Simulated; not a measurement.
Set up this calculation, as the native input.

```
Task                : single point
Functional          : PBE
Potentials or basis : all-electron PAW datasets made for the crystal
Cutoff              : 260 eV (chosen from the basis error)
k mesh              : 4 × 4 × 4
Occupations         : fermi-dirac, width 0.05 eV
Spin                : no spin polarisation
```

Crystal: SnS.

```
Sn S
1.0
     0.00000    2.90000    2.90000
     2.90000    0.00000    2.90000
     2.90000    2.90000    0.00000
Sn S
1 1
Direct
  0.50000 0.50000 0.50000
  0.00000 0.00000 0.00000
```

Measurements of this composition are mostly on another form, of space group No. 62.

These files were run (other wordings do the same):

input.yaml

```yaml
crystal:
  lattice:
    - [0.0, 2.9, 2.9]
    - [2.9, 0.0, 2.9]
    - [2.9, 2.9, 0.0]
  atoms:
    - { symbol: Sn, position: [0.5, 0.5, 0.5] }
    - { symbol: S, position: [0.0, 0.0, 0.0] }
kpoints:
  mp_grid: { grid: [4, 4, 4] }
scf:
  occupations: { method: fermi_dirac, width: 0.05 }
hamiltonian:
  xc: pbe
  pseudopotentials: { kind: all_electron, datasets: crystal }
output:
  forces: true
  stress: true
  eigenvalues: true
  elf: true
  volumetric_format: npy
```

Potentials or basis: all-electron PAW datasets made for the crystal.

Command:

```sh
$ dft run input.yaml --threads 1 --pin off --max-ram 3072MiB --backend cpu --events-out ev --progress --plain --runs-dir out
```

Results of the run:

```yaml
Pressure: -0.3 GPa
Band_gap_on_the_k_mesh: 0.61 eV, direct
```

Caveat: the k mesh is coarse (spacing up to 0.47 Å⁻¹), so the values aren't converged; spin-orbit coupling is left out, which moves the levels of the heavy elements.

Wall time 1.8 s on 1 thread of Arm Neoverse V2, with other jobs on the host, peak memory 0.35 GiB.
